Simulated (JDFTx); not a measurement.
# Zr2BN (P1) in JDFTx: single point with PBEsol

Aim: the single point of Zr2BN with PBEsol.

Program: JDFTx 1.7.0 (patched build). These are calculated values, not measurements. Logs are shortened: lines on timing, memory, paths and dates and some standing lists are left out, and cuts for length are marked. The log counts tension as positive stress, the text compression.

### 1 The cell of the first run

The typed cell holds 4 atoms: a = 5.861 Å, b = 5.861 Å, c = 5.861 Å, α = 33.07°, β = 33.07°, γ = 33.07°.

The cell comes from a database or a generator and needn't be the stable form of this composition.

### 2 Single point, PBEsol (atoms moved at random, drawn with an rms of 0.05 Å)

File Zr2BN.in:

```
lattice \
    3.1516457082    -3.1516457082     0.0000000000 \
    1.8196034980     1.8196034980    -3.6392069959 \
   10.4604640719    10.4604640719    10.4604640719
coords-type Lattice
ion Zr     0.7571920000     0.7338420000     0.7427930000 1
ion Zr     0.2608330000     0.2448500000     0.2513860000 1
ion N      0.0005900000    -0.0063020000     0.0131130000 1
ion B      0.4954300000     0.5018650000     0.5076190000 1

ion-species pseudo/Zr.upf
ion-species pseudo/N.upf
ion-species pseudo/B.upf
elec-cutoff 42 336
elec-ex-corr gga-PBEsol
kpoint-folding 9 9 9
elec-smearing Fermi 0.0018374661
elec-n-bands 23
electronic-SCF nIterations 100 energyDiffThreshold 1e-09
electronic-minimize nIterations 30 energyDiffThreshold 1e-7
converge-empty-states yes
forces-output-coords Cartesian

dump-name run.$VAR
dump End Ecomponents EigStats BandEigs Kpoints Forces Stress
```

Potentials or basis: PseudoDojo-SR-PBEsol-0.4.1-standard with smoothed tails.

Launch:

```console
jdftx -c 1 -i Zr2BN.in -o Zr2BN.out
```

The log of the run:

```text
*************** JDFTx 1.7.0 (patched build) ***************

Input parsed successfully to the following command list (including defaults):
[... the input with its defaults ...]

---------- Setting up symmetries ----------

Non-trivial transmission matrix:
[   1   0   0  ]
[  -1   1   0  ]
[   0  -1   1  ]
with reduced lattice vectors:
[      6.303291     -3.151646      0.000000  ]
[      0.000000      5.458810     -3.639207  ]
[      0.000000      0.000000     10.460464  ]

Found 12 point-group symmetries of the bravais lattice
Found 1 space-group symmetries with basis
Applied RMS atom displacement 0 bohrs to make symmetries exact.

---------- Initializing the Grid ----------
R =
[      3.15165     -3.15165            0  ]
[       1.8196       1.8196     -3.63921  ]
[      10.4605      10.4605      10.4605  ]
unit cell volume = 359.929
G =
[    0.99681   0.575509    0.20022  ]
[   -0.99681   0.575509    0.20022  ]
[ -1.96137e-17   -1.15102    0.20022  ]
Minimum fftbox size, Smin = [  92  92  92  ]
Chosen fftbox size, S = [  96  96  96  ]

---------- Initializing tighter grid for wavefunction operations ----------
R =
[      3.15165     -3.15165            0  ]
[       1.8196       1.8196     -3.63921  ]
[      10.4605      10.4605      10.4605  ]
unit cell volume = 359.929
G =
[    0.99681   0.575509    0.20022  ]
[   -0.99681   0.575509    0.20022  ]
[ -1.96137e-17   -1.15102    0.20022  ]
Minimum fftbox size, Smin = [  68  68  68  ]
Chosen fftbox size, S = [  70  70  70  ]

---------- Exchange Correlation functional ----------
Initalized PBEsol GGA exchange.
Initalized PBEsol GGA correlation.

---------- Setting up pseudopotentials ----------
Width of ionic core gaussian charges (only for fluid interactions / plotting) set to 0

Reading pseudopotential file 'pseudo/Zr.upf':
  'Zr' pseudopotential, 'PBESOL' functional
  Generated using ONCVPSP code by D. R. Hamann
  12 valence electrons, 4 orbitals, 6 projectors, 1001 radial grid points, with lMax = 2
    4S    l: 0   occupation:  2.0   eigenvalue: -2.001217
    4P    l: 1   occupation:  6.0   eigenvalue: -1.191752
    4D    l: 2   occupation:  2.0   eigenvalue: -0.132729
    5S    l: 0   occupation:  2.0   eigenvalue: -0.164081
  Core radius for overlap checks: 1.48 bohrs.

Reading pseudopotential file 'pseudo/N.upf':
  'N' pseudopotential, 'PBESOL' functional
  Generated using ONCVPSP code by D. R. Hamann
  5 valence electrons, 2 orbitals, 4 projectors, 1001 radial grid points, with lMax = 1
    2S    l: 0   occupation:  2.0   eigenvalue: -0.678237
    2P    l: 1   occupation:  3.0   eigenvalue: -0.258576
  Core radius for overlap checks: 1.31 bohrs.

Reading pseudopotential file 'pseudo/B.upf':
  'B' pseudopotential, 'PBESOL' functional
  Generated using ONCVPSP code by D. R. Hamann
  3 valence electrons, 2 orbitals, 4 projectors, 1001 radial grid points, with lMax = 1
    2S    l: 0   occupation:  2.0   eigenvalue: -0.344017
    2P    l: 1   occupation:  1.0   eigenvalue: -0.130657
  Core radius for overlap checks: 1.18 bohrs.

Initialized 3 species with 4 total atoms.

Folded 1 k-points by 9x9x9 to 729 k-points.

---------- Setting up k-points, bands, fillings ----------
Adding inversion symmetry to k-mesh for non-inversion-symmetric unit cell.
Reduced to 365 k-points under symmetry.
Computing the number of bands and number of electrons
Calculating initial fillings.
nElectrons:  32.000000   nBands: 23   nStates: 365

----- Setting up reduced wavefunction bases (one per k-point) -----
average nbasis = 4679.686 , ideal nbasis = 4679.337

---------- Setting up ewald sum ----------
Optimum gaussian width for ewald sums = 2.443765 bohr.
Real space sum over 2197 unit cells with max indices [  6  6  6  ]
Reciprocal space sum over 4913 terms with max indices [  8  8  8  ]

---------- Allocating electronic variables ----------
Initializing wave functions:  linear combination of atomic orbitals
Zr pseudo-atom occupations:   s ( 2 2 )  p ( 6 )  d ( 2 )
N pseudo-atom occupations:   s ( 2 )  p ( 3 )
B pseudo-atom occupations:   s ( 2 )  p ( 1 )
	FillingsUpdate:  mu: +0.555974694  nElectrons: 32.000000
LCAOMinimize: Iter:   0  F: -107.3549250000037318  |grad|_K:  2.627e-03  alpha:  1.000e+00
	FillingsUpdate:  mu: +0.559551941  nElectrons: 32.000000
LCAOMinimize: Iter:   1  F: -107.6813732871492988  |grad|_K:  1.292e-04  alpha:  2.979e-01  linmin:  2.913e-01  cgtest: -7.438e-01
	FillingsUpdate:  mu: +0.560230581  nElectrons: 32.000000
[... 8 lines of inner loops ...]
LCAOMinimize: Iter:   6  F: -107.6821589122535983  |grad|_K:  1.013e-06  alpha:  5.616e-01  linmin: -8.630e-06  cgtest:  4.375e-04
	FillingsUpdate:  mu: +0.561798979  nElectrons: 32.000000
LCAOMinimize: Iter:   7  F: -107.6821589483191559  |grad|_K:  1.030e-07  alpha:  2.292e-01  linmin:  9.560e-05  cgtest: -4.317e-04
LCAOMinimize: Converged (|Delta F|<1.000000e-06 for 2 iters).

-------- Electronic minimization -----------
Will mix electronic density at each iteration.
	FillingsUpdate:  mu: +0.561798980  nElectrons: 32.000000
	FillingsUpdate:  mu: +0.552281567  nElectrons: 32.000000
SCF: Cycle:  0   F: -107.758324995674826   dF: -7.617e-02   |Residual|: 9.106e-02   |deigs|: 7.738e-03
	FillingsUpdate:  mu: +0.546356666  nElectrons: 32.000000
SCF: Cycle:  1   F: -107.764595497643185   dF: -6.271e-03   |Residual|: 3.376e-02   |deigs|: 5.797e-03
	FillingsUpdate:  mu: +0.543907158  nElectrons: 32.000000
SCF: Cycle:  2   F: -107.765851872245122   dF: -1.256e-03   |Residual|: 1.671e-02   |deigs|: 4.933e-03
	FillingsUpdate:  mu: +0.542751189  nElectrons: 32.000000
SCF: Cycle:  3   F: -107.765964200388339   dF: -1.123e-04   |Residual|: 3.816e-03   |deigs|: 2.342e-03
	FillingsUpdate:  mu: +0.542793223  nElectrons: 32.000000
SCF: Cycle:  4   F: -107.765975595671378   dF: -1.140e-05   |Residual|: 1.868e-03   |deigs|: 1.681e-04
	FillingsUpdate:  mu: +0.542773484  nElectrons: 32.000000
SCF: Cycle:  5   F: -107.765977595640649   dF: -2.000e-06   |Residual|: 2.529e-04   |deigs|: 8.586e-05
	FillingsUpdate:  mu: +0.542786863  nElectrons: 32.000000
SCF: Cycle:  6   F: -107.765978263362442   dF: -6.677e-07   |Residual|: 1.218e-04   |deigs|: 1.333e-05
	FillingsUpdate:  mu: +0.542788595  nElectrons: 32.000000
SCF: Cycle:  7   F: -107.765978597633193   dF: -3.343e-07   |Residual|: 4.225e-05   |deigs|: 1.428e-05
	FillingsUpdate:  mu: +0.542790681  nElectrons: 32.000000
SCF: Cycle:  8   F: -107.765978755183852   dF: -1.576e-07   |Residual|: 1.944e-05   |deigs|: 6.814e-06
	FillingsUpdate:  mu: +0.542790433  nElectrons: 32.000000
SCF: Cycle:  9   F: -107.765978821850666   dF: -6.667e-08   |Residual|: 1.220e-05   |deigs|: 6.598e-06
	FillingsUpdate:  mu: +0.542791973  nElectrons: 32.000000
SCF: Cycle: 10   F: -107.765978851741181   dF: -2.989e-08   |Residual|: 6.071e-06   |deigs|: 7.719e-06
	FillingsUpdate:  mu: +0.542791858  nElectrons: 32.000000
SCF: Cycle: 11   F: -107.765978865171675   dF: -1.343e-08   |Residual|: 1.673e-06   |deigs|: 6.419e-06
	FillingsUpdate:  mu: +0.542791979  nElectrons: 32.000000
SCF: Cycle: 12   F: -107.765978871140518   dF: -5.969e-09   |Residual|: 1.383e-06   |deigs|: 5.720e-06
	FillingsUpdate:  mu: +0.542791972  nElectrons: 32.000000
SCF: Cycle: 13   F: -107.765978873874204   dF: -2.734e-09   |Residual|: 1.388e-06   |deigs|: 4.169e-06
	FillingsUpdate:  mu: +0.542791937  nElectrons: 32.000000
SCF: Cycle: 14   F: -107.765978875091079   dF: -1.217e-09   |Residual|: 2.031e-06   |deigs|: 5.338e-06
	FillingsUpdate:  mu: +0.542791943  nElectrons: 32.000000
SCF: Cycle: 15   F: -107.765978875668864   dF: -5.778e-10   |Residual|: 3.369e-06   |deigs|: 5.551e-06
	FillingsUpdate:  mu: +0.542791984  nElectrons: 32.000000
SCF: Cycle: 16   F: -107.765978875903585   dF: -2.347e-10   |Residual|: 3.077e-06   |deigs|: 4.044e-06
SCF: Converged (|Delta E|<1.000000e-09 for 2 iters).

Setting wave functions to eigenvectors of Hamiltonian
Converging empty states (this may take a while): |deigs|: 9.040e-05

# Stress tensor in Cartesian coordinates [Eh/a0^3]:
[  0.000173858  3.16179e-06  1.40633e-06  ]
[  3.16179e-06  0.000158372  5.06577e-06  ]
[  1.40633e-06  5.06577e-06  0.000163988  ]

# Ionic positions in lattice coordinates:
ion Zr   0.757192000000000   0.733842000000000   0.742793000000000 1
ion Zr   0.260833000000000   0.244850000000000   0.251386000000000 1
ion N   0.000590000000000  -0.006302000000000   0.013113000000000 1
ion B   0.495430000000000   0.501865000000000   0.507619000000000 1

# Forces in Cartesian coordinates:
force Zr  -0.004612213279979  -0.003751054796612   0.017732756287376 1
force Zr  -0.002681154225629  -0.002587404865273   0.003541305329184 1
force N   0.001634144665944   0.004440107194148  -0.011350403870832 1
force B   0.005658911095840   0.001898084309112  -0.009921042543457 1

# Energy components:
   Eewald =      -93.1388599655087717
       EH =       14.4744451190975720
     Eloc =      -59.1417422670274249
      Enl =        9.7020402152282248
      Exc =      -24.1868777630636131
 Exc_core =        6.8805567556548688
       KE =       37.6447657831009508
-------------------------------------
     Etot =     -107.7656721225181968
       TS =        0.0003067533853868
-------------------------------------
        F =     -107.7659788759035848

IonicMinimize: Iter:   0  F: -107.765978875903585  |grad|_K:  7.425e-03
IonicMinimize: None of the convergence criteria satisfied after 0 iterations.

#--- Lowdin population analysis ---
# oxidation-state Zr +0.753 +0.734
# oxidation-state N -0.665
# oxidation-state B -0.745

Dumping 'run.eigStats' ...
	eMin: -1.238273 at state 0 ( [ +0.000000 +0.000000 +0.000000 ] spin 0 )
	HOMO: +0.542636 at state 223 ( [ +0.333333 +0.222222 +0.222222 ] spin 0 )
	mu  : +0.542791
	LUMO: +0.542809 at state 344 ( [ +0.444444 -0.333333 -0.333333 ] spin 0 )
	eMax: +0.770396 at state 99 ( [ +0.111111 -0.333333 +0.444444 ] spin 0 )
	HOMO-LUMO gap: +0.000173
	Optical gap  : +0.006132 at state 53 ( [ +0.111111 +0.111111 +0.333333 ] spin 0 )
Done!
```

Wall time 58 min (1 thread of Intel Xeon 6975P-C (Granite Rapids), shared host); peak memory 2.1 GiB.

What came out:

| Quantity | Value |
| --- | --- |
| Free energy | -2932.4617 eV |
| Pressure | -4.9 GPa |
| Largest force | 0.962 eV/Å |
| Band gap on the k mesh | none (metal or under the smearing width) |
| Loewdin charges | Zr +0.75, +0.73; N -0.67; B -0.74 e |

Forces on the atoms (eV/Å):
```
Zr  -0.237 -0.193  0.912
Zr  -0.138 -0.133  0.182
N    0.084  0.228 -0.584
B    0.291  0.098 -0.510
```

Levels at points of the mesh, in eV from the Fermi level:
```tsv
k point	band 14	band 15	band 16	band 17	band 18	band 19
(0.00, 0.00, 0.00)	-0.06	0.49	0.68	0.82	1.02	1.33
```
